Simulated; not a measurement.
PIr2, space group Fm-3m, cell relaxations under several functionals

Computed with the DFT code, driven from Python.

The cells in order, each with its output:

**Cell 1**
```python
import dft as az
import numpy as np
```

**Cell 2**
```python
params = {
    "k_spacing": 0.22,
    "smearing": "Fermi-Dirac",
    "width_ev": 0.05,
    "fmax": 0.01,
}
```

**Cell 3**
```python
def edges_and_angles(cell):
    cell = np.asarray(cell)
    a, b, c = np.linalg.norm(cell, axis=1)
    cosines = cell[1] @ cell[2] / (b * c), cell[0] @ cell[2] / (a * c), cell[0] @ cell[1] / (a * b)
    return (a, b, c, *np.degrees(np.arccos(cosines)))
```

**Cell 4**
```python
vectors = np.array([
    [0.0, 2.7675, 2.7675],
    [2.7675, 0.0, 2.7675],
    [2.7675, 2.7675, 0.0],
])
crystal = (
    az.Lattice.of(vectors)
    .atom("P", (0.0, 0.0, 0.0))
    .atom("Ir", (0.25, 0.25, 0.25))
    .atom("Ir", (0.75, 0.75, 0.75))
)

crystal.resolved().tree()["lattice"]
```
Output:
```text
((0.0, 2.7675, 2.7675), (2.7675, 0.0, 2.7675), (2.7675, 2.7675, 0.0))
```

**Cell 5**
```python
calculation = crystal.calculation()
calculation = calculation.basis(20 * az.Ha)
calculation = calculation.kpoints(spacing=params["k_spacing"])
calculation = calculation.occupations(params["smearing"], width=params["width_ev"])
calculation = calculation.relax(cell=True, force_tolerance=params["fmax"], max_steps=30)
```

**Cell 6**
```python
levels = [("r2scan", "none"), ("blyp", "d3bj"), ("pbesol", "d3bj")]
print("level            a       b       c    alpha   beta  gamma  V/atom  steps")
for name, dispersion in levels:
    seen = []
    run = calculation.functional(name, dispersion=dispersion).session().plan()
    out = run.execute(on_event=lambda e: seen.append(e) if e["event"] == "relax_step" else None)
    cell = out.lattice.cell_ang
    label = name if dispersion == "none" else f"{name}+{dispersion}"
    print("{:13s} {:7.4f} {:7.4f} {:7.4f} {:6.2f} {:6.2f} {:6.2f}".format(label, *edges_and_angles(cell)), f"{abs(np.linalg.det(cell)) / len(out.lattice.sites):7.3f} {len(seen):5d}")
```
Output:
```text
level            a       b       c    alpha   beta  gamma  V/atom  steps
r2scan         3.9228  3.9228  3.9228  60.00  60.00  60.00  14.229     4
blyp+d3bj      3.9318  3.9318  3.9318  60.00  60.00  60.00  14.326     4
pbesol+d3bj    3.8829  3.8829  3.8829  60.00  60.00  60.00  13.798     5
```

From smallest to largest: PBEsol+D3BJ (13.80 Å³ an atom, -2.4 % against the start), r2SCAN (14.23 Å³ an atom, +0.7 % against the start) and BLYP+D3BJ (14.33 Å³ an atom, +1.4 % against the start). The spread is 3.8 % in volume.

Caveats:
- Spin is left out of this run.
- Forces vanish by symmetry, so the ions can't move, and the end may be a saddle.
- BLYP and dispersion corrections can be off by several per cent in the lattices of metals, and by several GPa in the pressure at a fixed cell.
- The mesh is modest for a metal, so energies can be off by several to tens of meV an atom and pressures by half a GPa or more; differences at equal mesh fare better.
- Edges and angles are those of the cell as typed, here a primitive one, not of the conventional cell.
- Of the deposited cell: the entry's cell lengths or inner coordinates differ somewhat from later room-temperature determinations.
- Spin-orbit coupling, which matters for elements this heavy, is left out.
- The structure is a deposited one; some such entries were measured under pressure or heat, so a shift against it needn't be the functional's error alone.
- It ran for 81 s on 1 thread of AMD EPYC 7R43 64-Core Processor (Zen 3), on a shared host, peak memory 0.57 GiB.
